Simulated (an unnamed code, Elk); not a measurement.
## What DFT gives for CdSe (F-43m)

The conventional cell has a = 6.083 Å, b = 6.083 Å, c = 6.083 Å, α = 90.00°, β = 90.00°, γ = 90.00°. Cd (atom 1) has 4 Se at 2.63 Å as nearest neighbours. Se (atom 2) is surrounded by 4 Cd at 2.63 Å.

The structure is one entry of a database and needn't be the stable phase. The unnamed code runs use the cell relaxed by PAW under their functional, Elk runs the cell as listed.

Problem. What are its gap and electron mass? (PBEsol, all-electron LAPW in the unnamed code, scalar-relativistic; a = 6.083 Å; k mesh 6×6×6, fixed occupations, basis error target 1 meV/atom)

Solution. Kohn-Sham band edges (the gap between refined extrema, the direct gap on the fine mesh): gap = 0.48 eV, least direct gap = 0.48 eV, electron conductivity mass = 0.048 mₑ, ε∞ without local fields (PAW) = 8.76.

Problem. How far does TB-mBJ open the gap? (TB-mBJ, all-electron APW+lo in Elk 11.2.3 with local patches, scalar-relativistic; a = 6.141 Å; k mesh 12×12×12, Fermi-Dirac smearing of 0.027 eV, RKmax 7.5; semilocal: PBEsol on 12×12×12)

Solution. Kohn-Sham gaps on a k mesh: semilocal gap = 0.41 eV, TB-mBJ gap = 2.02 eV, c = 1.27.

Problem. How stiff is it? (PBEsol, all-electron LAPW in the unnamed code, scalar-relativistic; a = 6.083 Å; k mesh 6×6×6, strains of ±0.008, fixed occupations, basis error target 1 meV/atom)

Solution. Elastic moduli (Hill averages, relaxed ions; θ_D from sound speeds over directions): B = 52.1 GPa, G = 15.5 GPa, C11 = 64.0 GPa, C44 = 22.5 GPa, ν = 0.365, θ_D = 181 K.

Problem. How does it vibrate? (PBEsol, all-electron LAPW in the unnamed code, scalar-relativistic; a = 6.083 Å; k mesh 6×6×6, fixed occupations, basis error target 1 meV/atom; q mesh 2×2×2)

Solution. Harmonic phonons by finite displacements (no LO-TO term; negative means unstable): highest mode = 184 cm⁻¹, lowest at L = 33.1 cm⁻¹, lowest at X = 40.6 cm⁻¹, highest at Γ = 167 cm⁻¹.

Problem. How does it screen a field? (PBEsol, PAW on the unnamed code's default frozen-core files (fitted under PBE), scalar-relativistic; a = 6.083 Å; k mesh 6×6×6, fixed occupations, cutoff 420 eV)

Solution. Dielectric response and Born charges by linear response (direction means): ε∞ = 8.25, largest |Z*| = 2.24 e, ε₀ = 11.7.

Problem. How much do local fields and the kernel change ε∞?

Solution. From 8.76 (independent particles) to 8.25 (linear response), -6 %. The two sums use different k meshes, so a part of a few per cent can be the mesh's.

Known limits: no spin-orbit coupling on heavy atoms (band edges, TB-mBJ); semilocal gaps are low, and light masses and ε∞ follow the gap (band edges); TB-mBJ has no energy functional, levels alone carry meaning (TB-mBJ); constants at zero field, no piezoelectric stiffening (moduli); frozen-core PAW files fitted under PBE, their cores solved anew for the functional of the run (field response); zone-boundary modes aren't tested (field response); field response not resolved by the mesh (field response); semilocal gaps are low, so ε∞ comes out large.

Time and hardware: wall time, on one thread of various Arm Neoverse and Intel Xeon processors. For example: PBEsol band structure in the unnamed code (2 runs, 2 atoms), 68 to 70 s each; PBEsol elastic-constant run in the unnamed code (2 atoms), 4.1 min; PBEsol phonon run in the unnamed code (2 runs), 37 s to 9 min each. Each time covers all that its run computed. The hosts were shared with other jobs. The unnamed code was a development build.
